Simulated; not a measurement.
# Pressure against volume: TlI

```yaml
crystal:
  lattice:
    - [4.23821, 0.00000, 0.00000]
    - [0.00000, 4.23821, 0.00000]
    - [0.00000, 0.00000, 4.23821]
  atoms:
    - { symbol: Tl, position: [0.00000, 0.00000, 0.00000] }
    - { symbol: I, position: [0.50000, 0.50000, 0.50000] }
```

Structure from Materials Project entry mp-23197 (possibly hypothetical), not relaxed further.

No spin–orbit coupling, which matters for the heavy atoms here.

Levels of theory: DFT, PBE, all-electron LAPW, scalar-relativistic; DFT, PBE, PAW with the program's default frozen-core files, scalar-relativistic.

For LAPW: a Γ-centred 6×6×6 k mesh, Fermi–Dirac smearing of 0.01 eV, basis error target 0.5 meV/atom, no spin polarisation. PAW takes a cutoff of 420 eV at this cell. The runs share mesh, smearing and spin set-up. Plane-wave (PAW) pressures include the program's estimate of the Pulay term.

The cell above is scaled evenly, with fractional coordinates and shape held.

```
V/V(cell)  V (Å³/atom)  P, LAPW (GPa)  P, PAW (GPa)  gap on the k mesh, LAPW (eV)  free energy over the lowest listed, PAW (meV/atom)
   0.9500       36.161           1.76          1.75                          1.54                                                15.9
   0.9750       37.113              ?             ?                             ?                                                   ?
   1.0000       38.064           0.61          0.61                          1.71                                                 2.2
   1.0250       39.016           0.15          0.15                          1.79                                                 0.0
   1.0500       39.968          -0.24         -0.24                          1.86                                                 0.3
```

Fill in the row V/V(cell) = 0.9750.

P, LAPW (GPa) = 1.14, P, PAW (GPa) = 1.14, gap on the k mesh, LAPW (eV) = 1.63, free energy over the lowest listed, PAW (meV/atom) = 7.4.

What do Birch–Murnaghan fits to the pressures give?

LAPW: V0 = 39.37 Å³/atom, B0 = 17 GPa, B0′ = 5.2; PAW: V0 = 39.37 Å³/atom, B0 = 17 GPa, B0′ = 5.2.

PAW's V0 lies -0.02 % from the all-electron value and its B0 0.0 %. Symmetry fixes shape and coordinates here, so this is the relaxed modulus.

Run times: 10 timed runs behind this (inputs of 2 atoms) needed 3.2 to 11 s of wall time each (median 5.8 s), on one thread (processor not recorded). The program was a development build.
